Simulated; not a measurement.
Input of a run:

Contents of input.yaml:

```yaml
crystal:
  lattice:
    - [1.568, 0.9052852221, 5.8126666667]
    - [-1.568, 0.9052852221, 5.8126666667]
    - [0.0, -1.8105704442, 5.8126666667]
  atoms:
    - { symbol: Ta, position: [0.5, 0.5, 0.5] }
    - { symbol: Cu, position: [0.0, 0.0, 0.0] }
    - { symbol: "N", position: [0.881, 0.881, 0.881] }
    - { symbol: "N", position: [0.119, 0.119, 0.119] }
hamiltonian:
  xc: r2scan
  pseudopotentials: { kind: paw }
kpoints:
  mp_grid: { grid: [10, 10, 10] }
  band_path:
    path:
      - [[0.0, 0.0, 0.0], [0.5, 0.0, 0.0], [0.5, 0.1828373646, -0.1828373646]]
      - [[0.8171626354, 0.5, 0.1828373646], [0.5, 0.5, 0.5], [0.0, 0.0, 0.0], [0.3414186823, 0.0, -0.3414186823]]
      - [[0.6585813177, 0.3414186823, 0.0], [0.5, 0.5, 0.0], [0.6585813177, 0.6585813177, 0.1828373646], [0.5, 0.5, 0.5]]
      - [[0.5, 0.0, 0.0], [0.8171626354, 0.3414186823, 0.3414186823]]
    npoints: 14
scf:
  occupations: { method: fermi_dirac, width: 0.05 }
  n_extra_bands: 10
output:
  forces: true
  stress: true
  eigenvalues: true
  fatbands: false
```

Potentials or basis: built-in PAW.

Run with:

```sh
$ dft run input.yaml --threads 2 --pin off --max-ram 5632MiB --backend cpu --events-out ev --progress --plain --runs-dir out
```

Q: What does it give for the band gap along the path?

A: 1.25 eV, indirect (least direct gap 1.68 eV).

Q: Predict the pressure.

A: 20.9 GPa.

Q: What does it give for the band gap on the k mesh?

A: 1.33 eV, indirect (least direct gap 1.68 eV).

Q: What does it give for the largest force?

A: 6.707 eV/Å.

Stress tensor (GPa, compression positive):
```
28.23  0.00  0.00
 0.00 28.23  0.00
 0.00  0.00  6.19
```

Caveat: the k mesh misses the band edges, so the gap on the mesh is wider than the one along the path; spin-orbit coupling is left out, which moves the levels of the heavy elements; the PAW data sets come from PBE, with cores solved anew for the run's functional, which leaves a small shift of forces and pressure; forces of over 1 eV/Å show positions far from the minimum, so gaps and moduli don't describe the material at rest. r2SCAN opens gaps a little over a GGA but as a rule still falls short of measured ones.

The r2SCAN band structure behind this (4 atoms in its input) needed 13 s on 2 threads of Intel Xeon at 2.7 GHz, with a peak memory of 0.61 GiB. The host was shared, so the time is rough. The program was a development build.
